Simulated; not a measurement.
NaCuO2 (C2/m) from a database of computed structures at its r2SCAN geometry, run in a PAW code at 3 levels of theory. (Simulation; spin polarisation is off.)

The LDA input:
```yaml
crystal:
  lattice:
    - [3.1948694825, -1.3646002713, -0.0070164432]
    - [3.1948694825, 1.3646002713, -0.0070164432]
    - [-3.0975834185, 0.0, 5.2276581213]
  atoms:
    - { symbol: Na, position: [0.0, 0.0, 0.5] }
    - { symbol: Cu, position: [0.0, 0.0, 0.0] }
    - { symbol: O, position: [0.5681136759, 0.5681136759, 0.2270693541] }
    - { symbol: O, position: [0.4318863241, 0.4318863241, 0.7729306459] }
kpoints:
  mp_grid: { grid: [10, 10, 6] }
  band_path:
    path:
      - [0.0, 0.0, 0.0]
      - [-0.3117822075, 0.3117822075, 0.0]
      - [-0.6882177925, -0.3117822075, 0.0]
      - [-0.5, -0.5, 0.0]
      - [-0.5, -0.5, 0.5]
      - [-0.7214587986, -0.2785412014, 0.5]
      - [-0.2785412014, 0.2785412014, 0.5]
      - [0.0, 0.0, 0.5]
      - [-0.5, 0.0, 0.5]
      - [-0.138021, 0.138021, -0.5]
      - [-0.1671247208, 0.1671247208, 0.5]
    npoints: 1
hamiltonian:
  xc: lda
scf:
  occupations: { method: fixed }
  n_extra_bands: 5
output:
  forces: true
  stress: true
  eigenvalues: true
```

Main results, then, where recorded, the levels near the gap in eV from the Fermi energy (columns number the bands from 0), one row a point of the path (Γ, C, C₂, Y₂, M₂, D, D₂, A, L₂, D₂–A (0.50), D₂–A (0.40)):
```
Crystal: 4 atoms, lattice volume = 45.523 Å³
Symmetry: 4 space group operations
Space group: C2/m (ITA 12)
```
```
Basis set: ecut = 420 eV, 889 PW (Γ)
k-points: 172 of 600
SCF converged after 9 iterations
Free energy (F): -9131.856326 eV
Fermi energy:    6.591810 eV
--- Forces (eV/Å), atoms counted from 1 ---
  atom   1  Na      0.00000      0.00000      0.00000
  atom   2  Cu      0.00000      0.00000      0.00000
  atom   3  O       0.09731      0.00000    -0.29401
  atom   4  O     -0.09731      0.00000      0.29401
--- Stress (GPa, compression-positive) ---
       -2.615164       0.000000       0.885714
        0.000000      -5.737361       0.000000
        0.885708       0.000000      -6.542195
  P = ⅓ Tr σ = -4.9649 GPa (-49.649 kbar)
```
```tsv
band_15	band_16	band_17	band_18	band_19	band_20	band_21	band_22
-1.969	-1.850	-1.553	-1.155	-0.087	1.789	3.905	7.929
-2.900	-1.998	-1.623	-1.033	-0.671	0.870	7.253	9.717
-2.900	-1.998	-1.623	-1.033	-0.671	0.870	7.253	9.717
-2.287	-1.967	-1.738	-1.263	-0.345	1.832	6.550	8.863
-2.287	-1.688	-1.347	-1.240	-0.437	1.768	6.608	8.212
-2.743	-2.369	-1.772	-1.044	-0.397	1.215	7.358	9.325
-2.743	-2.369	-1.772	-1.044	-0.397	1.215	7.358	9.325
-2.389	-1.854	-1.685	-1.641	0.000	1.886	5.390	6.181
-2.554	-2.533	-1.663	-1.304	-0.068	1.143	6.927	9.450
-2.274	-2.027	-1.362	-0.573	-0.508	0.373	6.785	7.698
-2.437	-2.244	-1.564	-0.711	-0.335	0.499	7.244	8.050
```

With LDA the valence top lies at A and the conduction bottom at D₂–A (0.50 of the way from D₂), 0.37 eV higher; the smallest vertical gap, at D₂–A (0.40 of the way from D₂), is 0.83 eV.

r2SCAN. Against the first input these blocks differ (the band path and keys that only write files left aside):
```yaml
hamiltonian:
  xc: r2scan
```

```
Basis set: ecut = 500 eV, 1149 PW (Γ)
k-points: 172 of 600
SCF converged after 9 iterations
Free energy (F): -9256.448791 eV
Fermi energy:    6.490600 eV
--- Forces (eV/Å), atoms counted from 1 ---
  atom   1  Na      0.00000      0.00000      0.00000
  atom   2  Cu      0.00000      0.00000      0.00000
  atom   3  O     -0.00007      0.00000    -0.00145
  atom   4  O       0.00007      0.00000      0.00145
--- Stress (GPa, compression-positive) ---
       -0.012761       0.000000      -0.002058
        0.000000       0.016071       0.000000
       -0.002046       0.000000       0.024618
  P = ⅓ Tr σ = 0.0093 GPa (0.093 kbar)
```
```tsv
band_15	band_16	band_17	band_18	band_19	band_20	band_21	band_22
-1.971	-1.848	-1.385	-0.978	-0.084	2.237	4.714	8.904
-2.714	-2.054	-1.621	-1.023	-0.661	1.318	8.098	10.848
-2.714	-2.054	-1.621	-1.023	-0.661	1.318	8.098	10.848
-2.361	-1.771	-1.573	-1.230	-0.332	2.279	7.337	10.079
-2.361	-1.520	-1.204	-1.158	-0.442	2.215	7.403	9.259
-2.786	-2.514	-1.749	-1.036	-0.384	1.654	8.238	10.309
-2.786	-2.514	-1.749	-1.036	-0.384	1.654	8.238	10.309
-2.434	-1.809	-1.693	-1.472	0.000	2.332	6.129	7.194
-2.711	-2.612	-1.638	-1.294	-0.066	1.588	7.819	10.445
-2.174	-1.851	-1.431	-0.569	-0.506	0.862	7.600	8.774
-2.260	-2.169	-1.640	-0.707	-0.331	0.974	8.088	9.118
```

With r2SCAN the valence top lies at A and the conduction bottom at D₂–A (0.50 of the way from D₂), 0.86 eV higher; the smallest vertical gap, at D₂–A (0.40 of the way from D₂), is 1.31 eV. The mean stress is close to zero (0.01 GPa).

Task: Another run on the same cell gave
```
Basis set: ecut = 500 eV, 1149 PW (Γ)
k-points: 78 of 256
hybrid outer 1: dexx = +2.377e-3 eV, tail = 2.46e-6 eV
hybrid outer 2: dexx = +1.454e-8 eV, tail = 5.06e-9 eV, Δε = 1.31e-3 eV, ΔF = 2.67e-3 eV/Å
hybrid SCF converged: 2 outer / 10 inner (+5 warm-up)
Free energy (F): -9254.964750 eV
Fermi energy:    5.705331 eV
--- Forces (eV/Å), atoms counted from 1 ---
  atom   1  Na      0.00000      0.00000      0.00000
  atom   2  Cu      0.00000      0.00000      0.00000
  atom   3  O       0.02589      0.00000    -0.20525
  atom   4  O     -0.02589      0.00000      0.20525
--- Stress (GPa, compression-positive) ---
       -0.577984       0.000000       0.334341
        0.000000      -2.783300       0.000000
        0.334351       0.000000      -1.612728
  P = ⅓ Tr σ = -1.6580 GPa (-16.580 kbar)
```
```tsv
band_15	band_16	band_17	band_18	band_19	band_20	band_21	band_22
-2.147	-1.715	-1.075	-0.649	-0.090	3.352	5.757	9.995
-2.457	-2.207	-1.833	-1.012	-0.758	2.420	9.189	12.026
-2.457	-2.207	-1.833	-1.012	-0.758	2.420	9.189	12.026
-2.787	-1.476	-1.397	-1.276	-0.399	3.399	8.416	11.221
-2.801	-1.366	-1.220	-0.840	-0.544	3.328	8.485	10.446
-3.168	-2.770	-1.945	-0.988	-0.452	2.782	9.329	11.496
-3.168	-2.770	-1.945	-0.988	-0.452	2.782	9.329	11.496
-2.205	-1.780	-1.623	-1.166	0.000	3.456	7.194	8.290
-3.150	-3.041	-1.887	-1.154	-0.098	2.715	8.888	11.669
-2.398	-1.557	-1.488	-0.584	-0.455	1.929	8.717	9.918
-2.401	-1.981	-1.738	-0.633	-0.350	2.052	9.219	10.259
```
Which level of theory and mesh gave it?

Result: It is r2SCANh, judged by the exchange loop and the size of the gap (a near hybrid could fit too), on 8×8×4; the blocks that differ from the first input, but for the band path:
```yaml
kpoints:
  mp_grid: { grid: [8, 8, 4] }
hamiltonian:
  xc: r2scanh
```
With r2SCANh the valence top lies at A and the conduction bottom at D₂–A (0.50 of the way from D₂), 1.93 eV higher; the smallest vertical gap, at D₂–A (0.55 of the way from D₂), is 2.34 eV. The mean pressure at these positions is -1.7 GPa, compression counted positive. The stress of a hybrid is loosely converged here.

Small level splittings and stresses of the hybrids carry the error of their coarser meshes.

Totals of different functionals can't be compared.

The meshes of the hybrids are coarse, so their gaps aren't converged to the digits shown.

Time and hardware: 6 timed runs behind this (inputs of 4 atoms) took 13 s to 6.6 min of wall time each (median 53 s), on 2 threads of Arm Neoverse N1. Of these: LDA single point, 13 s; r2SCAN single point, 30 s; r2SCAN relaxation, 1.8 min; r2SCANh single point, 6.6 min. Launch command: `dft run input.yaml --threads 2 --pin off --max-ram 2211MiB --backend cpu --events-out ev --progress --plain --runs-dir out`. Each time covers all that its run computed. The hosts were shared, and the program was a development build.
